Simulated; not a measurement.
**Th3P4: which input changes reach the field gradients?**

Cell: a COD entry, atoms as given.

Space group I-43d (No. 220); a = 8.6000 Å.

```csv
site,Wyckoff,site symmetry,x,y,z
Th,12a,-4..,0.3750,0.0000,0.2500
P,16c,.3.,0.0830,0.0830,0.0830
```

One atom of each set is listed; the run and its k-mesh use a cell of 14 atoms with edges of 7.45, 7.45, 7.45 Å.

Reference run. The numbers come from a DFT calculation (PBE, plane waves and PAW, scalar-relativistic, 420 eV cutoff, Γ-centred 5×5×5 k-points, Fermi–Dirac smearing 0.02 eV).

It gives V_zz (10²¹ V/m²) Th -5.09 (η 0.00), P -0.74 (η 0.00). Each of these runs changes the input as listed (caps on SCF iterations aside):

A. scf.lower_state_search: not typed → light
B. hamiltonian.pseudopotentials: {kind: paw} → {kind: paw, source: jth}; scf.lower_state_search: not typed → off
C. total_charge: not typed → -1

Q: Which of these changes matter for the gradients?

A: 

```json
{"run": "A", "Th V_zz (η)": "-5.09 (0.00)", "P V_zz (η)": "-0.74 (0.00)", "largest change of a gradient tensor, all atoms": "0.00", "note": "converged"}
{"run": "B", "Th V_zz (η)": "–", "P V_zz (η)": "–", "largest change of a gradient tensor, all atoms": "–", "note": "refused: no pseudopotential record for Th at <dir> Nothing was run."}
{"run": "C", "Th V_zz (η)": "-4.69 (0.00)", "P V_zz (η)": "-0.56 (0.00)", "largest change of a gradient tensor, all atoms": "0.40", "note": "converged; cell charge -1 on a uniform background; no gap left; odd number of electrons without spin polarisation"}
```

Run C moves them most, on Th (V_zz from -5.09 to -4.69); against its own size the tensor moves most on P among sites above 0.3 (by 0.18, V_zz from -0.74 to -0.56).

On the reference run: The largest force is 0.3 eV/Å, so the atoms aren't at the calculated equilibrium and relaxing them would move these values. Spin–orbit coupling is left out, which shifts gradients on Th by tens of per cent. With a gap of 0.2 eV on this mesh, small gradients can still move by 0.1 × 10²¹ V/m² or more as the k-mesh gets denser.
